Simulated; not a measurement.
ZnAu:

```xyz
2
Lattice="3.1470 0.0000 0.0000 0.0000 3.1470 0.0000 0.0000 0.0000 3.1470" Properties=species:S:1:pos:R:3 pbc="T T T"
Au    0.0000    0.0000    0.0000
Zn    1.5735    1.5735    1.5735
```

Base run:

| Property | Result |
| --- | --- |
| Program | unnamed code |
| Functional | PBE |
| Potentials or basis | all-electron LAPW, scalar-relativistic |
| Cutoff | 267 eV (chosen from the basis error) |
| Basis error allowed | 0.001 eV/atom |
| k mesh | 8 × 8 × 8 |
| Occupations | fermi-dirac, width 0.05 eV |
| Spin | no spin polarisation |

Its results: pressure 5.1 GPa.

**Question.** The run is repeated on the same cell with these changes: functional from PBE to r2SCAN. What comes out?

**Answer.** Pressure 0.5 GPa.

Time and hardware: of two timed runs behind this, the shorter needed 17 s of wall time and the longer 22 s, on one thread of AMD EPYC 7R13 (Zen 3). Shared hosts; development build.
